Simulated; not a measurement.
A plane-wave DFT run (scalar-relativistic PAW potentials unless the input names others): input and command.

```yaml
crystal:
  lattice:
    - [5.7516146572, 0.0, 0.0]
    - [-2.8758073286, 4.9810444059, 0.0]
    - [0.0, 0.0, 5.2468289635]
  atoms:
    - { symbol: Cs, position: [0.3333333333, 0.6666666667, 0.2711378953] }
    - { symbol: Cs, position: [0.6666666667, 0.3333333333, 0.7288621047] }
    - { symbol: Pt, position: [0.0, 0.0, 0.0] }
    - { symbol: C, position: [0.0, 0.0, 0.3785353559] }
    - { symbol: C, position: [0.0, 0.0, 0.6214646441] }
basis:
  ecutwfc: 420
kpoints:
  mp_grid: { grid: [6, 6, 6] }
hamiltonian:
  xc: pbe
scf:
  occupations: { method: fermi_dirac, width: 0.3 }
  n_extra_bands: 0
  max_iter: 80
output:
  forces: true
  eigenvalues: true
  stress: true
```

```bash
dft run input.yaml --threads 1 --pin off --max-ram 2560MiB --backend cpu --events-out ev --progress --plain --runs-dir out
```

Question: Will this input run?

Answer: The program refuses it, because of too few bands (scf.n_extra_bands: not typed → 0). Also changed, but not at fault: scf.occupations: {"method": "gaussian", "width": 0.02} → {"method": "fermi_dirac", "width": 0.3}. With the sound run's settings it is accepted.

Abridged log:
```
Error: inconsistent input (scf.n_extra_bands, scf.occupations.method): n_bands = 22 leaves no empty band above the 22 bands per channel that the deck's 44 electrons occupy, and the occupations search for the Fermi level (a smearing at a finite width, or tetrahedra): a level found among occupied bands alone can fill a metal as an insulator; raise scf.n_extra_bands until at least 23 bands are solved (omitted, it auto-derives to 31) (see scf.n_extra_bands in the input reference)
```